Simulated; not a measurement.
A relaxation computed with an electronic-structure code, from input to last step.

```yaml
crystal:
  lattice:
    - [-2.0049244331, 2.0049244331, 3.3455462261]
    - [2.0049244331, -2.0049244331, 3.3455462261]
    - [2.0049244331, 2.0049244331, -3.3455462261]
  atoms:
    - { symbol: Sr, position: [0.0, 0.0, 0.0] }
    - { symbol: C, position: [0.4074598599, 0.4074598599, 0.0] }
    - { symbol: C, position: [0.5925401401, 0.5925401401, 0.0] }
basis:
  ecutwfc: 500
kpoints:
  mp_grid: { grid: [10, 10, 10] }
hamiltonian:
  xc: r2scan
scf:
  occupations: { method: gaussian, width: 0.02 }
output:
  forces: true
  stress: true
  eigenvalues: true
relax:
  adjacent_minimum: "off"
  f_tol: 0.01
  max_steps: 30
  cell: { stress_tol: 0.1, fix: [volume] }
```

```bash
dft run input.yaml --threads 1 --pin off --max-ram 2560MiB --backend cpu --events-out ev --progress --plain --runs-dir out
```

Computed with DFT r2SCAN, scalar-relativistic, plane waves, PAW.

The volume is held at 0.94 times that of the relaxed cell.

Of 5 frames 4 are shown, positions in Å and forces in eV/Å; the SCF threshold varies from step to step. Steps run on the plane waves of an earlier cell, with a Pulay correction in the pressure. The basis is chosen afresh for the last frame, the zero of the energies, and at times for earlier ones too; energy and pressure step there, also at an unchanged geometry.

```xyz
3
Lattice="-2.0049 2.0049 3.3455 2.0049 -2.0049 3.3455 2.0049 2.0049 -3.3455" Properties=species:S:1:pos:R:3:forces:R:3 pbc="T T T" step=1 free_energy_over_end_meV_per_atom=1.93 pressure_GPa=4.71
Sr    0.0000    0.0000    0.0000    0.0000    0.0000    0.0000
C     0.0000    0.0000    2.7264    0.0000    0.0000   -0.9450
C     0.0000    0.0000    3.9647    0.0000    0.0000    0.9450
3
Lattice="-1.9986 1.9986 3.3668 1.9986 -1.9986 3.3668 1.9986 1.9986 -3.3668" Properties=species:S:1:pos:R:3:forces:R:3 pbc="T T T" step=2 free_energy_over_end_meV_per_atom=0.16 pressure_GPa=3.68
Sr    0.0000    0.0000    0.0000    0.0000    0.0000    0.0000
C     0.0000    0.0000    2.7426    0.0000    0.0000   -0.1376
C     0.0000    0.0000    3.9911    0.0000    0.0000    0.1376
3
Lattice="-2.0023 2.0023 3.3544 2.0023 -2.0023 3.3544 2.0023 2.0023 -3.3544" Properties=species:S:1:pos:R:3:forces:R:3 pbc="T T T" step=3 free_energy_over_end_meV_per_atom=0.02 pressure_GPa=3.59
Sr    0.0000    0.0000    0.0000    0.0000    0.0000    0.0000
C     0.0000    0.0000    2.7292    0.0000    0.0000    0.0460
C     0.0000    0.0000    3.9796    0.0000    0.0000   -0.0460
3
Lattice="-2.0014 2.0014 3.3573 2.0014 -2.0014 3.3573 2.0014 2.0014 -3.3573" Properties=species:S:1:pos:R:3:forces:R:3 pbc="T T T" step=5 free_energy_over_end_meV_per_atom=0.00 pressure_GPa=3.61
Sr    0.0000    0.0000    0.0000    0.0000    0.0000    0.0000
C     0.0000    0.0000    2.7323    0.0000    0.0000   -0.0001
C     0.0000    0.0000    3.9822    0.0000    0.0000    0.0001
```

Time: 43 s on 1 thread of Intel(R) Xeon(R) Platinum 8488C (Sapphire Rapids), with other jobs on the host, peak memory 0.63 GiB.